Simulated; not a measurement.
Runs of the program on ThSi2. It takes space group I4_1/amd (No. 141, tetragonal). Conventional cell: a = 4.126 Å, b = 4.126 Å, c = 14.346 Å, α = 90.00°, β = 90.00°, γ = 90.00°. Th (site symmetry -4m2) has 12 Si at 3.15 to 3.16 Å as nearest neighbours. Around Si (site symmetry 2mm) lie 3 Si at 2.38 to 2.40 Å.

```csv
level,U,hubbard projectors,double counting,gap on the mesh (eV),pressure (GPa),largest force (eV/Å)
LDA+U,Th f U = 3 eV,ortho-atomic (the default),fll (the default),none,-1.9,0.02
LDA+U,Th f U = 2 eV,ortho-atomic (the default),fll (the default),none,-2.6,0.03
LDA+U,Th f U = 8 eV,ortho-atomic (the default),fll (the default),none,(a),0.03
LDA+U,Th f U = 6 eV,ortho-atomic (the default),fll (the default),none,0.2,0.02
LDA+U,Th f U = 4 eV,ortho-atomic (the default),fll (the default),none,-1.2,0.02
LDA,-,-,-,none,-3.9,(b)
LDA+U,Th f U = 5 eV,ortho-atomic (the default),fll (the default),none,-0.5,0.02
```

Alike in all rows: task single point; potentials or basis built-in PAW; no spin polarisation; cell as given; k mesh 7 × 7 × 7; cutoff (eV) 420; smearing fermi-dirac 0.05 eV.

Question: Fill in the values left out.

Answer: (a) 1.4; (b) 0.05.

Caveats: spin-orbit coupling is left out, which moves the levels of the heavy elements; the PAW data sets come from PBE, with cores solved anew for the run's functional, which leaves a small shift of forces and pressure; the magnetic or orbital state may not be the lowest (some runs); U without spin polarisation on a metal has little footing (some runs); the U is typed as a test and isn't derived for this compound (some runs).

A k mesh can miss the band edges, and the runs leave out spin-orbit coupling on Th.

A gap of «none» marks a metal or a gap under the smearing width.

Runs at the PBE level aren't shown here.

Wall time of the runs with 6 atoms in the input: LDA single point, 4 s; LDA+U single point (6 runs), 6 to 8.8 s each. They ran on 2 threads of Arm Neoverse V2. Launch command: `dft run input.yaml --threads 2 --pin off --max-ram 5632MiB --backend cpu --events-out ev --progress --plain --runs-dir out`. Each time covers all that its run computed. The hosts were shared, and the program was a development build.
